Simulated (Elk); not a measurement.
# Where the states of EuCd lie

```
CELL_PARAMETERS angstrom
3.91685 0.00000 0.00000
0.00000 3.91685 0.00000
0.00000 0.00000 3.91685
ATOMIC_POSITIONS crystal
Eu 0.50000 0.50000 0.50000
Cd 0.00000 0.00000 0.00000
```

The cell is the one relaxed in the Materials Project (mp-580236), not relaxed further here; entries there can be hypothetical.

Where the f shell is localised, expect the real compound to differ from this run without U.

Runs of this kind can end on a higher state of the open shell or of the magnetic order, so this needn't be the ground state of the method.

Spin–orbit coupling is left out, though it moves levels of the heavy atoms by tenths of an eV or more.

Theory: DFT, PBE, all-electron APW+lo, Dirac cores, scalar-relativistic bands in Elk 11.2.3 with local patches.

The runs use a Γ-centred 9×9×9 k mesh, Fermi–Dirac smearing of 0.0816 eV, R·Kmax = 8 on the mean sphere radius, lmax = 10, spin-polarised from start moments Eu1 up, ending with a cell moment of 7.16 μB; no run of a second program bears this one out, and levels, gaps and moments can depend on Elk's basis and start.

Which of the resolved shells contributes most within 0.3 eV of the Fermi level?

Eu f, with 26 % of all states there; Eu d follows with 14 %.

Where is the centre of the filled Eu f states between -15 eV and the top of the filled states?

-0.53 eV from the Fermi level.

Tabulate the density of states.

States per eV and cell, averaged over 0.4 eV, from -9.0 to 5.9 eV, with energies (bin centres) from the Fermi level; empty bins are left out. The partial columns, the largest 5 alone, are parts inside the muffin-tin spheres by angular momentum, or the part between the spheres (interstitial), summed over atoms of an element and both spins.
| E (eV) | spin-up | spin-down | Eu f | Cd d | interstitial | Eu d | Cd p |
| --- | --- | --- | --- | --- | --- | --- | --- |
| -8.9 | 2.76 | 2.52 | 0.00 | 5.01 | 0.25 | 0.01 | 0.00 |
| -8.5 | 8.65 | 8.65 | 0.01 | 16.48 | 0.75 | 0.02 | 0.00 |
| -8.1 | 1.56 | 1.81 | 0.00 | 3.23 | 0.13 | 0.00 | 0.00 |
| -6.2 | 0.02 | 0.00 | 0.00 | 0.00 | 0.01 | 0.00 | 0.00 |
| -5.8 | 0.08 | 0.03 | 0.00 | 0.00 | 0.06 | 0.00 | 0.00 |
| -5.4 | 0.13 | 0.09 | 0.00 | 0.00 | 0.13 | 0.00 | 0.00 |
| -5.0 | 0.18 | 0.14 | 0.00 | 0.00 | 0.18 | 0.00 | 0.00 |
| -4.7 | 0.24 | 0.19 | 0.00 | 0.00 | 0.24 | 0.00 | 0.01 |
| -4.3 | 0.33 | 0.25 | 0.00 | 0.00 | 0.32 | 0.01 | 0.01 |
| -3.9 | 0.56 | 0.38 | 0.00 | 0.01 | 0.50 | 0.03 | 0.01 |
| -3.5 | 0.61 | 0.65 | 0.00 | 0.01 | 0.65 | 0.07 | 0.02 |
| -3.1 | 0.29 | 0.54 | 0.00 | 0.01 | 0.42 | 0.06 | 0.01 |
| -2.7 | 0.12 | 0.20 | 0.00 | 0.00 | 0.17 | 0.03 | 0.01 |
| -2.3 | 0.15 | 0.09 | 0.00 | 0.00 | 0.13 | 0.02 | 0.02 |
| -2.0 | 0.21 | 0.11 | 0.01 | 0.00 | 0.19 | 0.02 | 0.04 |
| -1.6 | 0.36 | 0.17 | 0.03 | 0.01 | 0.32 | 0.04 | 0.07 |
| -1.2 | 1.06 | 0.26 | 0.22 | 0.01 | 0.69 | 0.13 | 0.15 |
| -0.8 | 6.63 | 0.59 | 5.74 | 0.02 | 0.96 | 0.18 | 0.21 |
| -0.4 | 11.66 | 0.94 | 10.90 | 0.03 | 1.11 | 0.22 | 0.23 |
| 0.0 | 1.37 | 0.66 | 0.68 | 0.02 | 0.81 | 0.24 | 0.20 |
| 0.4 | 1.13 | 0.62 | 0.12 | 0.03 | 0.95 | 0.37 | 0.21 |
| 0.7 | 0.75 | 0.70 | 0.04 | 0.03 | 0.79 | 0.37 | 0.15 |
| 1.1 | 0.49 | 0.71 | 0.02 | 0.03 | 0.63 | 0.36 | 0.10 |
| 1.5 | 1.34 | 0.56 | 0.05 | 0.04 | 0.93 | 0.66 | 0.12 |
| 1.9 | 1.22 | 0.71 | 0.06 | 0.03 | 0.92 | 0.64 | 0.15 |
| 2.3 | 1.03 | 1.49 | 0.09 | 0.04 | 1.18 | 0.89 | 0.20 |
| 2.7 | 0.86 | 1.38 | 0.14 | 0.04 | 1.01 | 0.74 | 0.20 |
| 3.1 | 1.13 | 1.10 | 0.20 | 0.05 | 0.93 | 0.79 | 0.15 |
| 3.4 | 0.93 | 1.21 | 0.54 | 0.05 | 0.71 | 0.71 | 0.07 |
| 3.8 | 0.74 | 5.22 | 4.29 | 0.06 | 0.83 | 0.66 | 0.04 |
| 4.2 | 0.61 | 9.77 | 8.78 | 0.06 | 0.76 | 0.65 | 0.04 |
| 4.6 | 0.48 | 3.74 | 2.84 | 0.04 | 0.52 | 0.67 | 0.06 |
| 5.0 | 0.81 | 1.05 | 0.33 | 0.03 | 0.52 | 0.79 | 0.07 |
| 5.4 | 0.98 | 0.72 | 0.16 | 0.02 | 0.49 | 0.82 | 0.07 |
| 5.8 | 1.02 | 0.52 | 0.11 | 0.02 | 0.43 | 0.73 | 0.08 |

Timing: the Elk run behind this (2 atoms in its input) took 2.2 min (wall time) on one thread (processor not recorded).
